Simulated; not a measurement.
# BaZn2P2 under changes of volume

One of the cells (21.366 Å³/atom); the others are scaled copies at fixed shape and fractional positions:

```
Ba Zn P
1.0
    -2.00950    2.00950    6.61400
     2.00950   -2.00950    6.61400
     2.00950    2.00950   -6.61400
Ba Zn P
1 2 2
Cartesian
  0.0000 0.0000 0.0000
  2.0095 0.0000 3.3070
  0.0000 2.0095 3.3070
  0.0000 0.0000 8.4567
  0.0000 0.0000 4.7713
```

* Program: an electronic-structure code
* Functional: PBE
* Potentials or basis: built-in PAW
* Cutoff: 420 eV (not typed: the program's choice for these potentials)
* k mesh: 9 × 9 × 9
* Occupations: fermi-dirac, width 0.05 eV
* Spin: no spin polarisation

```csv
volume (Å³/atom),energy over the lowest point (meV/atom),pressure (GPa),largest force (eV/Å)
20.084,20.58,5.0,0.335
20.512,9.57,3.3,0.212
20.939,2.86,1.8,0.100
21.366,0.00,0.4,0.004
21.794,?,?,?
22.221,4.34,-1.9,0.187
22.648,10.88,-2.9,0.268
```

Question: What does the run at 21.794 Å³/atom give?

Answer: Energy over the lowest point 0.62 meV/atom; pressure -0.8 GPa; largest force 0.099 eV/Å.

Worked out: A Birch-Murnaghan fit of order 3 (a polynomial in V^(-2/3)) to the other rows has its minimum at 21.50 Å³/atom with B0 = V·E''(V) = 63 GPa and B' = 4.3 at fixed shape and positions, which overstates the stiffness. It gives 0.61 meV/atom at 21.794 Å³/atom, against the run's 0.62, and -dE/dV = -0.8 GPa, against -0.8.

Energies are extrapolated to zero smearing.

Run times: 7 timed runs behind this (PBE single point; inputs of 5 atoms) needed 7.5 to 13 s of wall time each (median 11 s), on 2 threads of Arm Neoverse V1. Launch command: `dft run input.yaml --threads 2 --pin off --max-ram 5120MiB --backend cpu --events-out ev --progress --plain --runs-dir out`. The hosts were shared, so the times are rough. The program was a development build.
